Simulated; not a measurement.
Co under changes of volume

One of the cells (10.688 Å³/atom); the others are scaled copies at fixed shape and fractional positions:

```xyz
4
Lattice="2.4706 0.0000 0.0000 -1.2353 2.1396 0.0000 0.0000 0.0000 8.0882" Properties=species:S:1:pos:R:3 pbc="T T T"
Co    1.2353    0.7132    6.0662
Co    0.0000    0.0000    4.0441
Co    0.0000    1.4264    2.0221
Co    0.0000    0.0000    0.0000
```

- Program: an electronic-structure code
- Functional: LDA
- Potentials or basis: all-electron LAPW, scalar-relativistic
- Cutoff: 290 eV (chosen from the basis error)
- Basis error allowed: 0.002 eV/atom
- k mesh: 12 × 12 × 4
- Occupations: fermi-dirac, width 0.05 eV
- Spin: collinear spin, ferromagnetic start
- Starting moments: [2.0, 2.0, 2.0, 2.0] μB

```csv
volume (Å³/atom),energy over the lowest point (meV/atom),pressure (GPa),moment (μB per cell)
10.047,0.00,-0.9,6.05
10.261,5.00,-6.2,6.14
10.475,16.57,-10.8,6.24
10.688,33.78,-14.7,6.36
10.902,55.78,-18.2,6.48
11.116,82.12,-21.4,6.57
11.330,?,?,?
```

Q: What does the run at 11.330 Å³/atom give?

A: Energy over the lowest point 112.49 meV/atom; pressure -24.2 GPa; moment 6.64 μB per cell.

Worked out: A Birch-Murnaghan fit of order 3 (a polynomial in V^(-2/3)) to the other rows has its minimum at 10.01 Å³/atom, just outside them, with B0 = V·E''(V) = 273 GPa and B' = 5.8 at fixed shape and positions, which overstates the stiffness. It gives 111.98 meV/atom at 11.330 Å³/atom, against the run's 112.49, and -dE/dV = -23.6 GPa, against -24.2. A parabola through the other rows of the moment, of slope 0.547 μB per Å³/atom there, extrapolates to 6.69 μB, against the run's 6.64.

Energies are extrapolated to zero smearing.

Cost: 7 timed runs behind this (LDA single point; inputs of 4 atoms) needed 21 to 23 s of wall time each (median 22 s), on 4 threads of Intel Xeon Platinum 8375C (Ice Lake). Launch command: `dft run input.yaml --threads 4 --pin off --max-ram 12288MiB --backend cpu --events-out ev --progress --plain --runs-dir out`. The hosts were shared, so the times are rough. The program was a development build.
